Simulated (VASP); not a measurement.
# CuO (P1) in VASP: equation of state

Aim: energy against volume of CuO in PBE, for its equilibrium volume and stiffness.

Program: VASP 6.6.1. These are calculated values, not measurements. Logs are shortened: lines on timing, memory, paths and dates and some standing lists are left out, and cuts for length are marked.

### 1 The structure

The typed cell holds 4 atoms: a = 2.883 Å, b = 2.899 Å, c = 5.178 Å, α = 95.58°, β = 94.58°, γ = 73.84°.

### 2 Equation of state, PBE, 9.71 Å³/atom

INCAR reads:

```
SYSTEM = CuO
PREC = Accurate
ENCUT = 520
EDIFF = 1E-7
ISMEAR = -1
SIGMA = 0.05
LREAL = .False.
LASPH = .True.
NELM = 80
ALGO = Normal
ISIF = 2
LWAVE = .False.
LCHARG = .False.
GGA = PE
NBANDS = 25
```

KPOINTS reads:

```
regular mesh
0
Gamma
  10 10 5
  0 0 0
```

POSCAR reads:

```
CuO
1.0
    2.2585095169     -1.6943045156      0.0713203242
    2.2684820757      1.7079515803      0.0471657389
   -0.6936378510     -0.0381720707      5.0243648704
Cu O
2 2
Direct
    0.0142532200      0.4796454100      0.0604322300
    0.4708797100      0.1540682100      0.4741201700
    0.5692681500      0.2960328600      0.2639427200
    0.4455989200      0.5702535100      0.7015048700
```

Potentials or basis: VASP PAW PBE potentials, release 64 (Cu, O).

The run is started by

```sh
$ cat potpaw_PBE.64/Cu/POTCAR potpaw_PBE.64/O/POTCAR > POTCAR
$ mpirun -np 1 vasp_std > vasp.out
```

OUTCAR:

```text
SYSTEM = CuO
   PREC = Accurate
   ENCUT = 520
   EDIFF = 1E-7
   ISMEAR = -1
   LREAL = .False.
   LASPH = .True.
   NELM = 80
   ISIF = 2
   GGA = PE

 Found    252 irreducible k-points:

 Following reciprocal coordinates:
            Coordinates               Weight
  0.000000  0.000000  0.000000      1.000000
  0.100000 -0.000000  0.000000      2.000000
  0.200000 -0.000000  0.000000      2.000000
  0.300000 -0.000000  0.000000      2.000000
  0.400000  0.000000  0.000000      2.000000
  0.500000  0.000000  0.000000      1.000000
   k-points           NKPTS =    252   k-points in BZ     NKDIM =    252   number of bands    NBANDS=     25
   number of dos      NEDOS =    301   number of ions     NIONS =      4
   total plane-waves  NPLWV =  23040
   dimension x,y,z NGX =    24 NGY =   24 NGZ =   40
   dimension x,y,z NGXF=    48 NGYF=   48 NGZF=   80
   ions per type =               2   2
   NGX,Y,Z   is equivalent  to a cutoff of  14.13, 14.05, 13.11 a.u.
   NGXF,Y,Z  is equivalent  to a cutoff of  28.25, 28.10, 26.22 a.u.
 SYSTEM =  CuO
   PREC   = accura    normal or accurate (medium, high low for compatibility)
   ISTART =      0    job   : 0-new  1-cont  2-samecut
   ICHARG =      2    charge: 1-file 2-atom 10-const
   ISPIN  =      1    spin polarized calculation?
   LNONCOLLINEAR =      F non collinear calculations
   LSORBIT =      F    spin-orbit coupling
   LASPH  =      T    aspherical Exc in radial PAW
   ENCUT  =  520.0 eV  38.22 Ry    6.18 a.u.   5.25  5.28  9.43*2*pi/ulx,y,z
   NELM   =     80;   NELMIN=  2; NELMDL= -5     # of ELM steps
   EDIFF  = 0.1E-06   stopping-criterion for ELM
   LREAL  =      F    real-space projection
   EDIFFG = 0.1E-05   stopping-criterion for IOM
   NSW    =      0    number of steps for IOM
   IBRION =     -1    ionic relax: 0-MD 1-quasi-New 2-CG
   NFREE  =      0    steps in history (QN), initial steepest desc. (CG)
   ISIF   =      2    stress and relaxation
   ISYM   =      2    0-nonsym 1-usesym 2-fastsym
   POTIM  = 0.5000    time-step for ionic-motion
   TEBEG  =    0.0;   TEEND  =   0.0 temperature during run
   PSTRESS=    0.0 pullay stress
   NELECT =      34.0000    total number of electrons
   NUPDOWN=      -1.0000    fix difference up-down
   EMIN   =  10.00;   EMAX   =-10.00  energy-range for DOS
   EFERMI =   0.00;   METHOD = LEGACY
   ISMEAR =    -1;   SIGMA  =   0.05  broadening in eV -4-tet -1-fermi 0-gaus
   EFERMI_NEDOS =   21; number of points for ismear=-14 and -15
   IALGO  =     38    algorithm
   IMIX   =      4    mixing-type and parameters
     AMIX     =   0.40;   BMIX     =  1.00
     AMIX_MAG =   1.60;   BMIX_MAG =  1.00
  volume/ion in A,a.u.               =       9.71        65.51
  Fermi-wavevector in a.u.,A,eV,Ry     =   1.566192  2.959674 33.374524  2.452958
  Thomas-Fermi vector in A             =   2.668557
   LORBIT       =      0    0 simple, 1 ext, 2 COOP (PROOUT), +10 PAW based schemes
   GGA     = PE    functional components
   LHFCALC =     F    Hartree Fock is set to
   AEXX    =    0.0000 exact exchange contribution
   IVDW    =     0    specifies the selected vdW correction
   LEPSILON=     F    determine dielectric tensor
   LRPA    =     F    only Hartree local field effects (RPA)
 non-spin polarized calculation
  energy-cutoff  :      520.00
  volume of cell :       38.83
 maximum number of plane-waves:      1061
 NGX is ok and might be reduce to    24
   NGX = 11   NGY = 11   NGZ = 19

 number of electron      34.0000008 magnetization

 Free energy of the ion-electron system (eV)
  ---------------------------------------------------
  ext. energy  EPLUGINS =         0.00000000
  ---------------------------------------------------
  free energy    TOTEN  =        -8.38634326 eV

  energy without entropy =       -8.36539124  energy(sigma->0) =       -8.37586725

 E-fermi :   6.8657     XC(G=0): -12.0064

 val. band max:        6.8530529009   @ k =   0.3000   0.1000   0.4000
[... 60 lines left out ...]
     20      12.8470      0.00000
     21      14.7870      0.00000
     22      17.3960      0.00000
     23      19.4238      0.00000
     24      22.0044      0.00000
     25      23.2911      0.00000

 k-point     4 :       0.3000   -0.0000    0.0000
  band No.  band energies     occupation
      1     -15.9642      2.00000
      2     -12.3443      2.00000
      3      -3.8922      2.00000
      4      -3.4039      2.00000
      5      -2.9897      2.00000
      6      -0.4144      2.00000
      7       0.6061      2.00000
      8       2.0660      2.00000
      9       2.6607      2.00000
     10       3.0730      2.00000
     11       3.5364      2.00000
     12       3.9985      2.00000
     13       4.3256      2.00000
     14       4.5987      2.00000
     15       4.7800      2.00000
     16       5.7263      2.00000
     17       6.9263      0.45893
     18       7.4056      0.00004
     19      10.3368      0.00000
     20      12.1945      0.00000
     21      15.6892      0.00000
     22      16.0092      0.00000
     23      17.9921      0.00000
     24      21.0801      0.00000
     25      23.0269      0.00000

 k-point     5 :       0.4000    0.0000    0.0000
  band No.  band energies     occupation
      1     -15.8466      2.00000
      2     -12.2192      2.00000
      3      -4.0045      2.00000
      4      -3.4962      2.00000
      5      -2.9943      2.00000
      6      -0.2740      2.00000
      7       0.2439      2.00000
      8       2.1586      2.00000
      9       2.8640      2.00000
     10       3.2420      2.00000
     11       3.4923      2.00000
     12       4.0316      2.00000
     13       4.3385      2.00000
     14       4.5136      2.00000
     15       4.8222      2.00000
     16       5.3056      2.00000
     17       6.9585      0.27033
     18       7.4134      0.00003
     19      11.0229      0.00000
     20      11.8675      0.00000
     21      14.3252      0.00000
     22      16.9502      0.00000
     23      17.3275      0.00000
     24      19.9606      0.00000
     25      22.8932      0.00000

 k-point     6 :       0.5000    0.0000    0.0000
  band No.  band energies     occupation
      1     -15.8009      2.00000
      2     -12.1695      2.00000
      3      -4.0780      2.00000
      4      -3.5078      2.00000
      5      -2.9930      2.00000
      6      -0.1760      2.00000
      7       0.0534      2.00000
      8       2.1674      2.00000
      9       2.9778      2.00000
     10       3.3285      2.00000
     11       3.5114      2.00000
     12       4.0797      2.00000
     13       4.3554      2.00000
     14       4.4773      2.00000
     15       4.7641      2.00000
     16       5.1840      2.00000
     17       6.9685      0.22675
     18       7.3879      0.00006
     19      10.8607      0.00000
     20      12.6627      0.00000
     21      13.2504      0.00000
     22      16.9382      0.00000
     23      17.8129      0.00000
     24      19.2731      0.00000
     25      22.8338      0.00000

 [... further k-points ...]
[... 5 lines left out ...]
  --------------------------------------------------------------------------------------
  -------------------------------------------------------------------------------------
  Total       26.0454360      9.8979171     52.0517037      2.9026863      0.8151476    -20.6171058
  in kB     1074.6673721    408.4004775   2147.7186090    119.7684800     33.6340148   -850.6876551
  external PRESSURE =    1210.2621529 kB  Pullay stress =       0.0000000 kB

 VOLUME and BASIS-vectors are now :
 -----------------------------------------------------------------------------
  energy-cutoff  :      520.00
  volume of cell :       38.83
      direct lattice vectors                 reciprocal lattice vectors
     2.258509517 -1.694304516  0.071320324     0.221044484 -0.294369755  0.028279817
     2.268482076  1.707951580  0.047165739     0.219162162  0.293510852  0.032486313
    -0.693637851 -0.038172071  5.024364870    -0.005195066  0.001423243  0.198323740

 POSITION                                       TOTAL-FORCE (eV/Angst)
 -----------------------------------------------------------------------------------
      1.07834      0.79276      0.32727         0.116167      1.628497     -4.238187
      1.08412     -0.55277      2.42300       -29.164942     -8.250899     33.576617
      1.77416     -0.46898      1.38071        24.820224      2.098834    -37.376207
      1.81341      0.19221      3.58329         4.228551      4.523569      8.037777
 -----------------------------------------------------------------------------------
    total drift:                               -0.000334      0.000888     -0.000686

  FREE ENERGIE OF THE ION-ELECTRON SYSTEM (eV)
  ---------------------------------------------------
  free  energy   TOTEN  =        -8.3863432615 eV

  energy  without entropy=       -8.3653912441  energy(sigma->0) =       -8.37586725
```

Wall time 3.1 min (1 thread of AMD EPYC 9R14 (Zen 4), shared host); peak memory 0.28 GiB.

What came out:

```
Free energy            : -8.3863 eV
Pressure               : 121.0 GPa
Largest force          : 45.233 eV/Å
Band gap on the k mesh : none (metal or under the smearing width)
```

Caveat: the cell as given lies far from equilibrium; the run has no spin polarisation; semilocal functionals often make such compounds metallic where correlation or magnetic order opens a gap, which also shifts bond lengths; forces of over 1 eV/Å show positions far from the minimum, so gaps and moduli don't describe the material at rest.

### 3 Equation of state, PBE, 9.91 Å³/atom

INCAR reads:

```
SYSTEM = CuO
PREC = Accurate ; ENCUT = 520
EDIFF = 1E-7 ; ISMEAR = -1
SIGMA = 0.05 ; LREAL = .FALSE.
LASPH = .TRUE. ; NELM = 60
ALGO = Normal ; ISIF = 2
LWAVE = .FALSE. ; LCHARG = .FALSE.
GGA = PE ; NBANDS = 25
```

KPOINTS reads:

```
regular mesh
0
G
  10 10 5
  0 0 0
```

POSCAR reads:

```
CuO
1.0
    2.2744150375     -1.7062366307      0.0718225965
    2.2844578280      1.7199798046      0.0474979029
   -0.6985227855     -0.0384408969      5.0597488874
Cu O
2 2
Direct
    0.0142532200      0.4796454100      0.0604322300
    0.4708797100      0.1540682100      0.4741201700
    0.5692681500      0.2960328600      0.2639427200
    0.4455989200      0.5702535100      0.7015048700
```

Potentials or basis: VASP PAW PBE potentials, release 64 (Cu, O).

The run is started by

```sh
$ cat potpaw_PBE.64/Cu/POTCAR potpaw_PBE.64/O/POTCAR > POTCAR
$ mpirun -np 1 vasp_std > vasp.out
```

Wall time 3.1 min (1 thread of AMD EPYC 9R14 (Zen 4), shared host); peak memory 0.29 GiB.

The run converged. Its results:

```yaml
Free_energy: -8.9860 eV
Pressure: 111.1 GPa
Largest_force: 43.245 eV/Å
Band_gap_on_the_k_mesh: none (metal or under the smearing width)
```

Caveat: the cell as given lies far from equilibrium; the run has no spin polarisation; semilocal functionals often make such compounds metallic where correlation or magnetic order opens a gap, which also shifts bond lengths; forces of over 1 eV/Å show positions far from the minimum, so gaps and moduli don't describe the material at rest.

### 4 Equation of state, PBE, 10.12 Å³/atom

INCAR reads:

```
PREC     = Accurate       # precision mode
ENCUT    = 520            # plane-wave cutoff, eV
EDIFF    = 1E-7           # SCF threshold, eV
ISMEAR   = -1             # smearing method
SIGMA    = 0.05           # smearing width, eV
LREAL    = F              # projectors in reciprocal space
LASPH    = T              # aspherical terms in the spheres
NELM     = 60             # most SCF steps
ALGO     = Normal         # electronic algorithm
ISIF     = 2              # what is computed and relaxed
LWAVE    = F              # write WAVECAR
LCHARG   = F              # write CHGCAR
GGA      = PE             # functional
NBANDS   = 25             # bands
```

KPOINTS reads:

```
Automatic mesh
0
Gamma
  10 10 5
```

POSCAR reads:

```
CuO
1.0
    2.2901011542     -1.7180041517      0.0723179404
    2.3002132074      1.7318421092      0.0478254850
   -0.7033403363     -0.0387060149      5.0946448100
Cu O
2 2
Direct
    0.0142532200      0.4796454100      0.0604322300
    0.4708797100      0.1540682100      0.4741201700
    0.5692681500      0.2960328600      0.2639427200
    0.4455989200      0.5702535100      0.7015048700
```

The run is started by

```sh
$ cat potpaw_PBE.64/Cu/POTCAR potpaw_PBE.64/O/POTCAR > POTCAR
$ mpirun -np 1 vasp_std > vasp.out
```

It took 3.2 min on 1 thread of AMD EPYC 9R14 (Zen 4), shared host; peak memory 0.29 GiB.

It converged, with:

- Free energy: -9.5364 eV
- Pressure: 101.9 GPa
- Largest force: 41.373 eV/Å
- Band gap on the k mesh: none (metal or under the smearing width)

Caveat: the cell as given lies far from equilibrium; the run has no spin polarisation; semilocal functionals often make such compounds metallic where correlation or magnetic order opens a gap, which also shifts bond lengths; forces of over 1 eV/Å show positions far from the minimum, so gaps and moduli don't describe the material at rest.

### 5 Equation of state, PBE, 10.53 Å³/atom

INCAR reads:

```
PREC = Accurate
ENCUT = 520
EDIFF = 1E-7
ISMEAR = -1
SIGMA = 0.05
LREAL = F
LASPH = T
NELM = 100
ALGO = Normal
ISIF = 2
LWAVE = F
LCHARG = F
GGA = PE
NBANDS = 25
```

KPOINTS is that of step 4.

POSCAR reads:

```
CuO
1.0
    2.3208444354     -1.7410673622      0.0732887669
    2.3310922371      1.7550910862      0.0484675145
   -0.7127822728     -0.0392256208      5.1630374652
Cu O
2 2
Direct
    0.0142532200      0.4796454100      0.0604322300
    0.4708797100      0.1540682100      0.4741201700
    0.5692681500      0.2960328600      0.2639427200
    0.4455989200      0.5702535100      0.7015048700
```

The run is started by

```sh
$ cat potpaw_PBE.64/Cu/POTCAR potpaw_PBE.64/O/POTCAR > POTCAR
$ mpirun -np 1 vasp_std > vasp.out
```

It took 3.2 min on 1 thread of AMD EPYC 9R14 (Zen 4), shared host; peak memory 0.3 GiB.

The run converged. Its results:

| Item | Value |
| --- | --- |
| Free energy | -10.5055 eV |
| Pressure | 85.9 GPa |
| Largest force | 37.938 eV/Å |
| Band gap on the k mesh | none (metal or under the smearing width) |

Caveat: the cell as given lies far from equilibrium; the run has no spin polarisation; semilocal functionals often make such compounds metallic where correlation or magnetic order opens a gap, which also shifts bond lengths; forces of over 1 eV/Å show positions far from the minimum, so gaps and moduli don't describe the material at rest.

### 6 Equation of state, PBE, 10.74 Å³/atom

INCAR reads:

```
PREC     = Accurate       # precision mode
ENCUT    = 520            # plane-wave cutoff, eV
EDIFF    = 1E-7           # SCF threshold, eV
ISMEAR   = -1             # smearing method
SIGMA    = 0.05           # smearing width, eV
LREAL    = False          # projectors in reciprocal space
LASPH    = True           # aspherical terms in the spheres
NELM     = 100            # most SCF steps
ALGO     = Normal         # electronic algorithm
ISIF     = 2              # what is computed and relaxed
LWAVE    = False          # write WAVECAR
LCHARG   = False          # write CHGCAR
GGA      = PE             # functional
NBANDS   = 25             # bands
```

KPOINTS reads:

```
regular mesh
0
Gamma
  10 10 5
```

POSCAR reads:

```
CuO
1.0
    2.3359152761     -1.7523733112      0.0737646813
    2.3462296239      1.7664881009      0.0487822474
   -0.7174108588     -0.0394803397      5.1965646219
Cu O
2 2
Direct
    0.0142532200      0.4796454100      0.0604322300
    0.4708797100      0.1540682100      0.4741201700
    0.5692681500      0.2960328600      0.2639427200
    0.4455989200      0.5702535100      0.7015048700
```

Potentials or basis: VASP PAW PBE potentials, release 64 (Cu, O).

The run is started by

```sh
$ cat potpaw_PBE.64/Cu/POTCAR potpaw_PBE.64/O/POTCAR > POTCAR
$ mpirun -np 1 vasp_std > vasp.out
```

It took 3.3 min on 1 thread of AMD EPYC 9R14 (Zen 4), shared host; peak memory 0.3 GiB.

Results (log left out):

- Free energy: -10.9313 eV
- Pressure: 78.8 GPa
- Largest force: 36.360 eV/Å
- Band gap on the k mesh: none (metal or under the smearing width)

Caveat: the cell as given lies far from equilibrium; the run has no spin polarisation; semilocal functionals often make such compounds metallic where correlation or magnetic order opens a gap, which also shifts bond lengths; forces of over 1 eV/Å show positions far from the minimum, so gaps and moduli don't describe the material at rest.

### 7 Equation of state, PBE, 10.95 Å³/atom

INCAR reads:

```
SYSTEM = CuO
ALGO     = Normal         ! electronic algorithm
EDIFF    = 1E-7           ! SCF threshold, eV
ENCUT    = 520            ! plane-wave cutoff, eV
GGA      = PE             ! functional
ISIF     = 2              ! what is computed and relaxed
ISMEAR   = -1             ! smearing method
LASPH    = .True.         ! aspherical terms in the spheres
LCHARG   = .False.        ! write CHGCAR
LREAL    = .False.        ! projectors in reciprocal space
LWAVE    = .False.        ! write WAVECAR
NBANDS   = 25             ! bands
NELM     = 80             ! most SCF steps
PREC     = Accurate       ! precision mode
SIGMA    = 0.05           ! smearing width, eV
```

KPOINTS reads:

```
k-points
0
Gamma
  10 10 5
  0 0 0
```

POSCAR reads:

```
CuO
1.0
    2.3507941185     -1.7635352256      0.0742345327
    2.3611741645      1.7777399208      0.0490929707
   -0.7219804780     -0.0397318136      5.2296646520
Cu O
2 2
Direct
    0.0142532200      0.4796454100      0.0604322300
    0.4708797100      0.1540682100      0.4741201700
    0.5692681500      0.2960328600      0.2639427200
    0.4455989200      0.5702535100      0.7015048700
```

The run is started by

```sh
$ cat potpaw_PBE.64/Cu/POTCAR potpaw_PBE.64/O/POTCAR > POTCAR
$ mpirun -np 1 vasp_std > vasp.out
```

Run time: 3.2 min. Hardware: 1 thread of AMD EPYC 9R14 (Zen 4), shared host; peak memory 0.3 GiB.

Results (log left out):

```yaml
Free_energy: -11.3221 eV
Pressure: 72.3 GPa
Largest_force: 34.866 eV/Å
Band_gap_on_the_k_mesh: none (metal or under the smearing width)
```

Caveat: the cell as given lies far from equilibrium; the run has no spin polarisation; semilocal functionals often make such compounds metallic where correlation or magnetic order opens a gap, which also shifts bond lengths; forces of over 1 eV/Å show positions far from the minimum, so gaps and moduli don't describe the material at rest.

### 8 Equation of state, PBE

Potentials or basis: VASP PAW PBE potentials, release 64 (Cu, O).

No new run: the results of the series are fitted here.

Results:

| Item | Value |
| --- | --- |
| Equilibrium volume | outside the volumes run |

Energy against volume, from the lowest point:
```tsv
volume (Å³/atom)	energy (meV/atom)
9.708	733.66
9.914	583.79
10.121	446.24
10.327	319.98
10.534	204.06
10.740	97.65
10.947	0.00
```

Caveat: the run has no spin polarisation.
